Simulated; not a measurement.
# GaSb (F-43m): a series of runs

The runs below take GaSb through relaxation of cell and atoms, single point, with PBEsol+D3(BJ), PBEsol+D4, RPBE+D3(BJ), PBE0, PBE.

All numbers are computed with an electronic-structure code; they aren't measurements. Logs are shortened: lines on timing, memory, paths and dates and some standing lists are left out, and cuts for length are marked.

**Experimental background.**

From a printed reference work, data compilation, for a bulk crystal of GaSb at 4.2 K: band gap 0.811 eV (direct).

How close the calculation comes is told below.

### 1 The crystal as given

It takes space group F-43m (No. 216, cubic). Conventional cell: a = 6.118 Å, b = 6.118 Å, c = 6.118 Å, α = 90.00°, β = 90.00°, γ = 90.00°. Sb (site symmetry -43m) has 4 Ga at 2.65 Å as nearest neighbours. Around Ga (site symmetry -43m) lie 4 Sb at 2.65 Å.

### 2 Relaxation of cell and atoms, PBEsol+D3(BJ)

Input file input.yaml:

```yaml
crystal:
  lattice:
    - [0.0, 3.059, 3.059]
    - [3.059, 0.0, 3.059]
    - [3.059, 3.059, 0.0]
  atoms:
    - { symbol: Sb, position: [0.75, 0.75, 0.75] }
    - { symbol: Ga, position: [0.0, 0.0, 0.0] }
hamiltonian:
  xc: pbesol
  pseudopotentials: { kind: paw }
  dispersion: d3bj
kpoints:
  mp_grid: { grid: [8, 8, 8] }
scf:
  occupations: { method: fermi_dirac, width: 0.05 }
output:
  forces: true
  stress: true
  eigenvalues: true
  write_density: true
  write_potential: true
  elf: true
  volumetric_format: npy
relax:
  f_tol: 0.01
  max_steps: 40
  cell: { stress_tol: 0.05 }
```

Potentials or basis: built-in PAW.

Run with:

```console
dft run input.yaml --threads 2 --pin off --max-ram 5632MiB --backend cpu --events-out ev --progress --plain --runs-dir out
```

The program printed:

```text
Warning: RAYON_NUM_THREADS=2 ignored (pool sized by the plan → 2); use --threads N
Engine: dft, x86_64-unknown-linux-gnu
Pseudopotentials: kind: paw
Pseudopotential: Sb, paw, valence charge 15, recommended cutoff 420 eV (normal), Sb.paw
Pseudopotential: Ga, paw, valence charge 13, recommended cutoff 420 eV (normal), Ga.paw
Functional definition: PBEsol
  exchange = pbesol_x
  correlation = pbesol_c
Crystal: 2 atoms, lattice volume = 57.249 Å³
Basis set: ecut = 420 eV, 1139 PW (Γ), exchange–correlation on 60×60×60 points (8 copies of the dense FFT grid, shifted against one another)
Bands: 18, of which v1, the nominal top of the filled ones, is band 14 counted from 1 (13 counted from 0)
Symmetry: 24 space group operations
Space group: F-43m (ITA 216), of the structure as read, at distance tolerance 3.9e-5 Å
k-points: 29 of 512 (time reversal used)
Non-local potential: Sb, projectors of the file, l = 0: 2, l = 1: 2, l = 2: 2, l = 3: 2
Non-local potential: Ga, projectors of the file, l = 0: 2, l = 1: 2, l = 2: 3, l = 3: 1
PAW form: soft (Blöchl's): semilocal exchange-correlation on the pseudo side does not see the compensation charge
PAW frozen core: Sb, regenerated for the run's functional, and the local potential with it (the file was generated under x = pbe(κ = 0.804, μ = 0.2195149727645171), c = pbe(β = 0.06672455060314922))
PAW frozen core: Ga, regenerated for the run's functional, and the local potential with it (the file was generated under x = pbe(κ = 0.804, μ = 0.2195149727645171), c = pbe(β = 0.06672455060314922))
PAW one-centre angular grid: Sb, 590 points (default); XC on 64 Gauss nodes
PAW one-centre angular grid: Ga, 590 points (default); XC on 64 Gauss nodes
Initial density: superposition of atomic densities (neutral atoms: chi_scale 0, normalization atom), corrected by the library's trained network
Initial wavefunctions: pseudopotential atomic-orbital guess
Functional: x = pbesol(κ = 0.804, μ = 0.12345679012345678), c = pbesol(β = 0.046)
SCF iter   1: F=—  HF=-10152.178165 eV  |F-HF|=—  |Δ(HF+E_count)|=         —  Δρ=2.51e-3  dr2=4.78e-3  ethr=1.77e-3  ⟨swp⟩=6.1  Hψ=2634  notcnv=0
preconditioner: auto → none  [insulator: Δε(μ)=0.338 eV  Ē_g=14.505 eV  σ=0.050 eV  W_gap=0.74  n_scr=14 (ndim 8)  ℏωp=20.8 eV  f_vac=0.091  D(μ)=0.06/eV (n_scr^D=0)  ε∞_Penn≈3.1]
SCF iter   2: F=—  HF=-10152.175260 eV  |F-HF|=—  |Δ(HF+E_count)|=   2.90e-3  Δρ=1.13e-3  dr2=5.56e-4  ethr=1.71e-5  ⟨swp⟩=2.0  Hψ=1009  notcnv=0
SCF iter   3: F=—  HF=-10152.175417 eV  |F-HF|=—  |Δ(HF+E_count)|=   1.57e-4  Δρ=2.86e-4  dr2=4.13e-5  ethr=1.99e-6  ⟨swp⟩=2.1  Hψ=910  notcnv=0
SCF iter   4: F=—  HF=-10152.175423 eV  |F-HF|=—  |Δ(HF+E_count)|=   5.47e-6  Δρ=1.76e-4  dr2=1.19e-5  ethr=1.48e-7  ⟨swp⟩=2.0  Hψ=785  notcnv=0
SCF iter   5: F=—  HF=-10152.175420 eV  |F-HF|=—  |Δ(HF+E_count)|=   2.06e-6  Δρ=3.60e-5  dr2=6.90e-7  ethr=4.25e-8  ⟨swp⟩=2.0  Hψ=784  notcnv=0
SCF iter   6: F=-10152.175421 eV  HF=-10152.175421 eV  |F-HF|=5.68e-9  |Δ(HF+E_count)|=   3.25e-7  Δρ=6.85e-6  dr2=2.60e-8  ethr=3.57e-10  ⟨swp⟩=10.5  Hψ=3871  notcnv=0
SCF 1 converged in 6 iterations: F = -10152.175421 eV  dr2 = 2.60e-8
relax step   1: F+E_penalty+E_count = -10152.17542081 eV  Δ(F+E_penalty+E_count) = +0.000e0 eV  max|allowed force component| = 1.388e-16 eV/Å  Δτ_max = 0.0000 Å  P = -1.933 GPa  Ω = 57.249 Å³  (6 SCF iters, dr2 threshold 1.00e-7 eV, accepted)
Crystal: 2 atoms, lattice volume = 54.442 Å³
Basis set: ecut = 420 eV, 1067 PW (Γ), exchange–correlation on 60×60×60 points (8 copies of the dense FFT grid, shifted against one another)
Initial density: handed on by an earlier stage of this run
Initial wavefunctions: those handed on with the density
iter 1 solved again at ethr=6.72e-6 eV; its pass at ethr=3.10e-3 eV (dr2=1.88e-3 eV) is discarded
SCF iter   1: F=—  HF=-10152.188063 eV  |F-HF|=—  |Δ(HF+E_count)|=         —  Δρ=1.74e-3  dr2=1.91e-3  ethr=6.72e-6  ⟨swp⟩=2.3  Hψ=3343  notcnv=0
preconditioner: auto → none  [insulator: Δε(μ)=0.335 eV  Ē_g=14.755 eV  σ=0.050 eV  W_gap=0.93  n_scr=14 (ndim 8)  ℏωp=21.4 eV  f_vac=0.049  D(μ)=0.01/eV (n_scr^D=0)  ε∞_Penn≈3.1]
SCF iter   2: F=—  HF=-10152.187923 eV  |F-HF|=—  |Δ(HF+E_count)|=   1.39e-4  Δρ=8.04e-4  dr2=3.49e-4  ethr=6.72e-6  ⟨swp⟩=1.0  Hψ=522  notcnv=0
SCF iter   3: F=—  HF=-10152.187973 eV  |F-HF|=—  |Δ(HF+E_count)|=   4.97e-5  Δρ=1.59e-4  dr2=1.58e-5  ethr=1.25e-6  ⟨swp⟩=2.0  Hψ=638  notcnv=0
SCF iter   4: F=—  HF=-10152.187966 eV  |F-HF|=—  |Δ(HF+E_count)|=   7.34e-6  Δρ=6.15e-5  dr2=1.56e-6  ethr=5.63e-8  ⟨swp⟩=3.0  Hψ=949  notcnv=0
SCF iter   5: F=-10152.187966 eV  HF=-10152.187966 eV  |F-HF|=4.55e-9  |Δ(HF+E_count)|=   3.09e-7  Δρ=1.67e-5  dr2=9.95e-8  ethr=7.14e-10  ⟨swp⟩=11.2  Hψ=4030  notcnv=0
SCF 2 converged in 5 iterations: F = -10152.187966 eV  dr2 = 9.95e-8
relax step   2: F+E_penalty+E_count = -10152.18796604 eV  Δ(F+E_penalty+E_count) = -1.255e-2 eV  max|allowed force component| = 2.486e-17 eV/Å  Δτ_max = 0.0000 Å  P = +0.713 GPa  Ω = 54.442 Å³  energy of the carried Pulay correction = +5.972e-4 eV  (5 SCF iters, dr2 threshold 2.00e-7 eV, accepted)
Crystal: 2 atoms, lattice volume = 55.171 Å³
iter 1 solved again at ethr=5.58e-7 eV; its pass at ethr=3.10e-3 eV (dr2=1.56e-4 eV) is discarded
SCF iter   1: F=—  HF=-10152.189273 eV  |F-HF|=—  |Δ(HF+E_count)|=         —  Δρ=4.63e-4  dr2=1.39e-4  ethr=5.58e-7  ⟨swp⟩=2.9  Hψ=3466  notcnv=0
preconditioner: auto → none  [insulator: Δε(μ)=0.244 eV  Ē_g=14.686 eV  σ=0.050 eV  W_gap=0.82  n_scr=14 (ndim 8)  ℏωp=21.2 eV  f_vac=0.072  D(μ)=0.02/eV (n_scr^D=0)  ε∞_Penn≈3.1]
SCF iter   2: F=—  HF=-10152.189263 eV  |F-HF|=—  |Δ(HF+E_count)|=   1.00e-5  Δρ=2.09e-4  dr2=2.48e-5  ethr=4.95e-7  ⟨swp⟩=1.0  Hψ=522  notcnv=0
SCF iter   3: F=—  HF=-10152.189266 eV  |F-HF|=—  |Δ(HF+E_count)|=   3.79e-6  Δρ=4.24e-5  dr2=1.36e-6  ethr=8.85e-8  ⟨swp⟩=2.0  Hψ=638  notcnv=0
SCF iter   4: F=-10152.189266 eV  HF=-10152.189266 eV  |F-HF|=4.84e-8  |Δ(HF+E_count)|=   4.38e-7  Δρ=1.57e-5  dr2=1.12e-7  ethr=7.14e-10  ⟨swp⟩=11.4  Hψ=4257  notcnv=0
SCF 3 converged in 4 iterations: F = -10152.189266 eV  dr2 = 1.12e-7
  Residual-converged pass: ⟨swp⟩=1.1  Hψ=641  notcnv=0  max |occ|·‖R‖ = 7.0e-9 eV (tolerance 1.0e-8 eV)  dr2=1.12e-7  dr2_onsite=5.13e-8  max |Δocc| = 2.5e-10
relax step   3: F+E_penalty+E_count = -10152.18926590 eV  Δ(F+E_penalty+E_count) = -1.300e-3 eV  max|allowed force component| = 4.106e-17 eV/Å  Δτ_max = 0.0000 Å  P = -0.061 GPa  Ω = 55.171 Å³  energy of the carried Pulay correction = +4.392e-4 eV  (4 SCF iters, dr2 threshold 2.00e-7 eV, accepted)
Crystal: 2 atoms, lattice volume = 55.113 Å³
iter 1 solved again at ethr=4.64e-9 eV; its pass at ethr=3.10e-3 eV (dr2=1.30e-6 eV) is discarded
SCF iter   1: F=—  HF=-10152.189291 eV  |F-HF|=—  |Δ(HF+E_count)|=         —  Δρ=3.60e-5  dr2=9.84e-7  ethr=4.64e-9  ⟨swp⟩=3.2  Hψ=3210  notcnv=0
preconditioner: auto → none  [insulator: Δε(μ)=0.250 eV  Ē_g=14.693 eV  σ=0.050 eV  W_gap=0.83  n_scr=14 (ndim 8)  ℏωp=21.2 eV  f_vac=0.067  D(μ)=0.02/eV (n_scr^D=0)  ε∞_Penn≈3.1]
SCF iter   2: F=—  HF=-10152.189290 eV  |F-HF|=—  |Δ(HF+E_count)|=   1.14e-6  Δρ=1.61e-5  dr2=1.38e-7  ethr=3.52e-9  ⟨swp⟩=3.0  Hψ=790  notcnv=0
SCF iter   3: F=—  HF=-10152.189290 eV  |F-HF|=—  |Δ(HF+E_count)|=   2.00e-8  Δρ=5.88e-6  dr2=2.01e-8  ethr=4.94e-10  ⟨swp⟩=2.0  Hψ=776  notcnv=0
SCF iter   4: F=-10152.189290 eV  HF=-10152.189290 eV  |F-HF|=4.00e-11  |Δ(HF+E_count)|=   1.21e-8  Δρ=1.10e-6  dr2=3.88e-10  ethr=3.33e-11  ⟨swp⟩=7.8  Hψ=2973  notcnv=0
SCF 4 converged in 4 iterations: F = -10152.189290 eV  dr2 = 3.88e-10
relax step   4: F+E_penalty+E_count = -10152.18928981 eV  Δ(F+E_penalty+E_count) = -2.391e-5 eV  max|allowed force component| = 5.551e-17 eV/Å  Δτ_max = 0.0000 Å  P = -0.001 GPa  Ω = 55.113 Å³  energy of the carried Pulay correction = +4.518e-4 eV  (4 SCF iters, dr2 threshold 9.34e-9 eV, accepted)
Initial wavefunctions: pseudopotential atomic-orbital guess (no wavefunctions were taken with the density)
iter 1 solved again at ethr=6.01e-7 eV; its pass at ethr=3.10e-3 eV (dr2=1.68e-4 eV) is discarded
SCF iter   1: F=—  HF=-10152.188819 eV  |F-HF|=—  |Δ(HF+E_count)|=         —  Δρ=3.89e-5  dr2=2.02e-7  ethr=6.01e-7  ⟨swp⟩=2.9  Hψ=3924  notcnv=0
eigensolver tolerance schedule: the retry pair's looser diagonalisation over-reported the residual by 833.89 of it (diagonalisation noise at 0.19 of the residual, at the tolerance the schedule requests for it); recorded, not acted on — ethr = c·dr2/N_el stays at c = 1.0e-1
preconditioner: auto → none  [insulator: Δε(μ)=0.250 eV  Ē_g=14.693 eV  σ=0.050 eV  W_gap=0.83  n_scr=14 (ndim 8)  ℏωp=21.2 eV  f_vac=0.068  D(μ)=0.02/eV (n_scr^D=0)  ε∞_Penn≈3.1]
SCF iter   2: F=—  HF=-10152.188823 eV  |F-HF|=—  |Δ(HF+E_count)|=   3.17e-6  Δρ=2.74e-5  dr2=1.45e-7  ethr=7.20e-10  ⟨swp⟩=2.1  Hψ=928  notcnv=0
SCF iter   3: F=—  HF=-10152.188823 eV  |F-HF|=—  |Δ(HF+E_count)|=   5.81e-8  Δρ=5.32e-6  dr2=1.26e-8  ethr=5.19e-10  ⟨swp⟩=2.0  Hψ=784  notcnv=0
SCF iter   4: F=—  HF=-10152.188823 eV  |F-HF|=—  |Δ(HF+E_count)|=   1.53e-8  Δρ=1.35e-6  dr2=7.45e-10  ethr=4.51e-11  ⟨swp⟩=2.0  Hψ=784  notcnv=0
SCF iter   5: F=—  HF=-10152.188823 eV  |F-HF|=—  |Δ(HF+E_count)|=  1.40e-10  Δρ=4.61e-7  dr2=4.43e-11  ethr=2.66e-12  ⟨swp⟩=2.0  Hψ=796  notcnv=0
SCF iter   6: F=-10152.188823 eV  HF=-10152.188823 eV  |F-HF|=0.00e0  |Δ(HF+E_count)|=  2.73e-11  Δρ=4.18e-8  dr2=6.92e-13  ethr=1.00e-12  ⟨swp⟩=6.0  Hψ=2221  notcnv=0
SCF 5 converged in 6 iterations: F = -10152.188823 eV  dr2 = 6.92e-13
relax step   5: F+E_penalty+E_count = -10152.18882269 eV  Δ(F+E_penalty+E_count) = +4.671e-4 eV  max|allowed force component| = 7.401e-17 eV/Å  Δτ_max = 0.0000 Å  P = +0.002 GPa  Ω = 55.113 Å³  stress off target by 1.53e-3 GPa  SCF on the basis re-selected at this cell (its energy is not comparable with the rows above)  (6 SCF iters)
basis re-selected at this cell: Δ(F+E_penalty+E_count) = +4.671e-4 eV, ΔP = +0.003 GPa vs the last step (what re-selecting the basis moved, of the pressure what is left beyond the Pulay correction that the steps carried, after the strain that the cell walked since its last selection, with what the two solves' SCF thresholds leave and, on support functions, any second-order correction that the steps lacked; it is no measure of the basis error at this ecutwfc). This SCF's stress stands 1.53e-3 GPa from its target on what of the cell is left free (relax.cell.stress_tol is 5.00e-2 GPa) and its largest allowed force component is 7.40e-17 eV/Å (relax.f_tol is 1.00e-2 eV/Å): within both
SCF converged after 6 iterations
Free energy (F): -10152.188823 eV
Harris-Foulkes:  -10152.188823 eV  (|F-HF|=0.00e0)
Internal energy: -10152.188606 eV  (E = F + TS)
E sigma→0 (E₀):  -10152.188714 eV
Entropy (-TS):   -0.000216 eV (-0.108 meV/atom)
Fermi energy:    8.221114 eV
--- Per-component energies (eV) ---
  E_band       = -252.811341
  E_kinetic    = 324.578489
  E_local      = -3865.649532  (includes V_loc(G=0)·N_el)
  E_nonlocal   = 790.339631
  E_hartree    = 1779.759906
  E_xc         = -206.320569
  E_vxc        = -155.175837  (∫ρ·V_xc dr)
  E_paw        = -6449.686567  (= ΣΔE_a)
  E_vpaw       = -906.423744  (= ΣTr[D̂ρ^β])
  E_aug_tail   = -0.000116  (compensation charges beyond the density's cutoff)
  E_ewald      = -2525.732131
  E_disp       = -0.672551  (pairwise vdW)
  E_core_change = 1.194835  (= ΣΔE_core)
  E_smearing   = -0.000216  (= −TS)
  E_closure    = -0.000000  (closes the sum)
  Σ components = -10152.188823   (vs F -10152.188823, Δ=0.00e0)
--- Forces (eV/Å), atoms counted from 1 ---
  atom   1  Sb     0.00000000     0.00000000    -0.00000000
  atom   2  Ga    -0.00000000     0.00000000     0.00000000
  max |Σ_I F_I| component: 2.78e-17 eV/Å
--- Stress (GPa, compression-positive) ---
        0.001534       0.000000       0.000000
        0.000000       0.001534       0.000000
        0.000000       0.000000       0.001534
  P = ⅓ Tr σ = 0.0015 GPa (0.015 kbar)
--- Band table (eV; the first three rows and the last of 29) ---
  k-point 0: bands = ["-20.6958", "-20.6958", "-20.6958", "-20.6721", "-20.6721", "-7.0070", "-7.0070", "-7.0070", "-6.9511", "-6.9511", "-3.7059", "8.0693", "8.0693", "8.0693", "8.3194", "10.8271", "10.8271", "10.8271"]
  k-point 1: bands = ["-20.6957", "-20.6953", "-20.6953", "-20.6720", "-20.6720", "-7.0122", "-7.0048", "-7.0048", "-6.9514", "-6.9514", "-3.5379", "6.0655", "7.7986", "7.7986", "9.2043", "11.1929", "11.1929", "11.5316"]
  k-point 2: bands = ["-20.6955", "-20.6941", "-20.6941", "-20.6717", "-20.6717", "-7.0244", "-6.9999", "-6.9999", "-6.9519", "-6.9519", "-3.0580", "3.9560", "7.3258", "7.3258", "8.9213", "11.7222", "11.7222", "13.3770"]
  k-point 28: bands = ["-20.6950", "-20.6932", "-20.6887", "-20.6727", "-20.6698", "-7.0540", "-6.9856", "-6.9806", "-6.9580", "-6.9524", "-1.0494", "1.2292", "4.5201", "4.7462", "11.8721", "12.3366", "12.5311", "12.7707"]
--- Relaxed structure (4 steps of the walk, 4 accepted, 1 SCFs on fresh bases) ---
  F+E_penalty+E_count = -10152.18882269 eV   max|allowed force component| = 7.401e-17 eV/Å   (the final SCF, on the basis selected at the relaxed cell)
  cell:  # Å, volume = 55.1130 Å³
    - [1.4267041692107654e-33, 3.020470203813996, 3.020470203813996]
    - [3.020470203813996, 9.986929184475356e-33, 3.020470203813996]
    - [3.020470203813996, 3.020470203813996, 5.0953720328955906e-33]
  atoms:
    - { symbol: Sb, position: [0.75, 0.75, 0.75] }
    - { symbol: Ga, position: [2.3583565162963454e-33, -2.279657188722496e-33, -2.1694781301191073e-33] }
```

Run time: 16 s. Hardware: 2 threads of Intel Xeon at 2.70GHz, shared host; peak memory 0.41 GiB.

Results:

| Item | Value |
| --- | --- |
| Free energy | -10152.1888 eV |
| Relaxed volume | 27.56 Å³/atom |
| Relaxed cell | a = 4.272 Å, b = 4.272 Å, c = 4.272 Å, α = 60.00°, β = 60.00°, γ = 60.00° |
| Space group after relaxing (to 0.05 Å) | F-43m (No. 216) |
| Energy gained by relaxing | 6.7 meV/atom |
| Ionic steps | 5 |
| Pressure after relaxing | 0.0 GPa |
| Band gap on the k mesh | 0.25 eV, direct |

The path:
```
step  energy change (eV)  largest force (eV/Å)  volume (Å³)
   1              0.0000                0.0000        57.25
   2             -0.0125                0.0000        54.44
   3             -0.0138                0.0000        55.17
   4             -0.0139                0.0000        55.11
   5             -0.0134                0.0000        55.11
```

Final structure:
```
Sb Ga
1.0
     0.00000    3.02047    3.02047
     3.02047    0.00000    3.02047
     3.02047    3.02047    0.00000
Sb Ga
1 1
Direct
  0.75000 0.75000 0.75000
  0.00000 0.00000 0.00000
```

Levels at points of the mesh, in eV from the valence-band top:
```tsv
k point	band 12	band 13	band 14	band 15	band 16	band 17
(0.00, 0.00, 0.00)	0.00	0.00	0.00	0.25	2.76	2.76
(0.00, 0.00, -0.50)	-6.58	-1.22	-1.22	0.43	3.73	3.73
(0.00, -0.50, -0.50)	-6.99	-2.72	-2.72	0.81	1.09	8.95
```

Caveat: the plane-wave basis is chosen anew once the cell has moved, so the energies of steps on either side of that aren't comparable; spin-orbit coupling is left out, which moves the levels of the heavy elements; the PAW data sets come from PBE, with cores solved anew for the run's functional, which leaves a small shift of forces and pressure. A k mesh can miss the band edges.

(Continued in part 2 of 3.)
